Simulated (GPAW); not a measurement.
Runs of GPAW 26.7.0 on CsI. The structure is cubic, space group Pm-3m (No. 221). The conventional cell has a = 4.567 Å, b = 4.567 Å, c = 4.567 Å, α = 90.00°, β = 90.00°, γ = 90.00°. Cs (site symmetry m-3m) is surrounded by 8 I at 3.95 Å. Around I (site symmetry m-3m) lie 8 Cs at 3.95 Å. 

```csv
task,level,potentials or basis,spin,cell,k mesh,band path,band points,spin axis theta (degrees),spin axis phi (degrees),optimizer,gap on the mesh (eV),pressure (GPa),relaxed volume (Å³/atom)
band structure,r2SCAN,"GPAW PAW data sets (gpaw-data 1.2.1), pw","SOC, no magnetisation",as given,5 × 5 × 5,"GXMGRX,MR",80,0,0,-,4.33,0.4,-
band structure,r2SCAN,"GPAW PAW data sets (gpaw-data 1.2.1), pw",off,as given,6 × 6 × 6,"GXMGRX,MR",100,-,-,-,(a),0.4,-
relaxation of cell and atoms,RPBE+D3(BJ),"the program's PAW data sets (release 1.2.1) made for this functional, pw",off,relaxed,6 × 6 × 6,-,-,-,-,BFGS,(b),0.0,30.88
relaxation of cell and atoms,PBEsol+D3(BJ),"PAW data sets generated in the run's folder for this functional, pw",off,relaxed,6 × 6 × 6,-,-,-,-,LBFGS,3.89,-0.1,42.78
relaxation of cell and atoms,PBEsol+D4,"PAW data sets generated in the run's folder for this functional, pw",off,relaxed,6 × 6 × 6,-,-,-,-,BFGS,3.95,0.0,44.42
```

Alike in all rows: cutoff (eV) 600; smearing fermi-dirac 0.05 eV.

Q: Fill in the values left out.

A: (a) 4.62; (b) 2.98.

Caveats: spin-orbit coupling is left out, which moves the levels of the heavy elements (some runs); the real-space grid changes only in steps as the cell moves (some runs); the PAW data sets were made with another functional, which shifts forces and pressure a little (some runs); spin-orbit coupling was added after a scalar SCF, so levels and gaps hold it while energy, forces, pressure and moments don't (some runs); this program's spin-orbit splittings come out too wide for heavy elements (some runs); the volume moved by over 15 % at a fixed basis, so the end points are rough (some runs); the volume moved by -35 % from the deposited cell, more than functionals usually miss (some runs).

A k mesh can miss the band edges, and rows without SOC leave out spin-orbit coupling on Cs, I.

Runs at the PBE level aren't shown here.

Wall time of the runs with 2 atoms in the input: PBEsol+D3(BJ) cell relaxation, 60 s; PBEsol+D4 cell relaxation, 66 s; RPBE+D3(BJ) cell relaxation, 92 s; r2SCAN band structure (2 runs), 4.3 to 5.7 min each. They ran on one thread of Arm Neoverse V1. Each time covers all that its run computed. The hosts were shared with other jobs, which can slow a run.
